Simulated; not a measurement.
CoPd:

```
CELL_PARAMETERS angstrom
1.34593 0.77707 4.29392
-1.34593 0.77707 4.29392
0.00000 -1.55415 4.29392
ATOMIC_POSITIONS crystal
Pd 0.50000 0.50000 0.50000
Co 0.00000 0.00000 0.00000
```

The cell comes from a database or a generator and needn't be the stable form of this composition.

* Program: an electronic-structure code
* Task: relaxation of cell and atoms
* Functional: LDA
* Potentials or basis: built-in PAW
* Cutoff: 420 eV (not typed: the program's choice for these potentials)
* k mesh: 8 × 8 × 8
* Occupations: fermi-dirac, width 0.05 eV
* Spin: collinear spin, ferromagnetic start
* Starting moments: [0.0, 2.0] μB

At the start: volume 13.47 Å³/atom.

Problem. Where does the relaxation end?

Solution. It ends after 7 steps and the volume is 12.40 Å³/atom (-8.0 %); space group R-3m (No. 166, to 0.05 Å); moment 2.25 μB per cell.

The path:
```csv
step,energy change (eV),largest force (eV/Å),volume (Å³)
1,0.0000,0.0000,26.95
2,-0.1120,0.0000,24.37
3,-0.1176,0.0000,24.89
4,-0.1179,0.0000,24.81
5,-0.1166,0.0000,24.81
6,-0.1166,0.0000,24.80
7,-0.1166,0.0000,24.80
```

Final structure:
```
CELL_PARAMETERS angstrom
1.30996 0.75631 4.17216
-1.30996 0.75631 4.17216
0.00000 -1.51261 4.17216
ATOMIC_POSITIONS crystal
Pd 0.50000 0.50000 0.50000
Co 0.00000 0.00000 0.00000
```

Caveat: the plane-wave basis is chosen anew once the cell has moved, so the energies of steps on either side of that aren't comparable; the PAW data sets come from PBE, with cores solved anew for the run's functional, which leaves a small shift of forces and pressure.

The LDA cell relaxation behind this (2 atoms in its input) took 18 s on 2 threads of Intel Xeon Platinum 8488C (Sapphire Rapids), with a peak memory of 0.43 GiB. Launch command: `dft run input.yaml --threads 2 --pin off --max-ram 5632MiB --backend cpu --events-out ev --progress --plain --runs-dir out`. The host was shared, so the time is rough. The program was a development build.
